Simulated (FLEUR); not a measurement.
# EuO under changes of volume

One of the cells (17.013 Å³/atom); the others are scaled copies at fixed shape and fractional positions:

```
Eu O
1.0
     0.00000    2.57195    2.57195
     2.57195    0.00000    2.57195
     2.57195    2.57195    0.00000
Eu O
1 1
Direct
  0.00000 0.00000 0.00000
  0.50000 0.50000 0.50000
```

* Program: FLEUR MaX-R8.1 (later development tree)
* Functional: LDA
* Potentials or basis: all-electron
* Basis: FLAPW
* Kmax: 4.19 1/bohr
* k mesh: 9 × 9 × 9
* Occupations: fermi-dirac, width 0.05 eV
* Spin: collinear spin, ferromagnetic start
* Starting moments: [7.0, 0.0] μB

| volume (Å³/atom) | energy over the lowest point (meV/atom) | moment (μB per cell) |
| --- | --- | --- |
| 15.992 | 0.00 | 6.88 |
| 16.333 | 19.66 | 6.90 |
| 17.013 | 68.60 | 6.93 |
| 17.694 | 127.71 | 6.96 |
| 18.034 | ? | ? |

**Question.** What does the run at 18.034 Å³/atom give?

**Answer.** Energy over the lowest point 160.62 meV/atom; moment 6.97 μB per cell.

Worked out: A Birch-Murnaghan fit of order 2 (a polynomial in V^(-2/3)) to the other rows has no minimum within the range. It gives 160.45 meV/atom at 18.034 Å³/atom, against the run's 160.62. A straight line through the other rows of the moment, of slope 0.0463 μB per Å³/atom, extrapolates to 6.98 μB, against the run's 6.97.

Energies are extrapolated to zero smearing.

Caveats: a cell with one magnetic atom can't hold antiferromagnetic order, which such compounds often take; without U or exact exchange the f levels are misplaced, which can close gaps and shift moments and volumes.

Run times: 5 timed runs behind this (LDA equation of state; inputs of 2 atoms) took 39 to 50 s of wall time each (median 44 s), on one thread of Intel Xeon 6975P-C (Granite Rapids). Launch command: `inpgen -f crystal.txt -profile fastHighL; fleur_MPI`. The hosts were shared, so the times are rough.
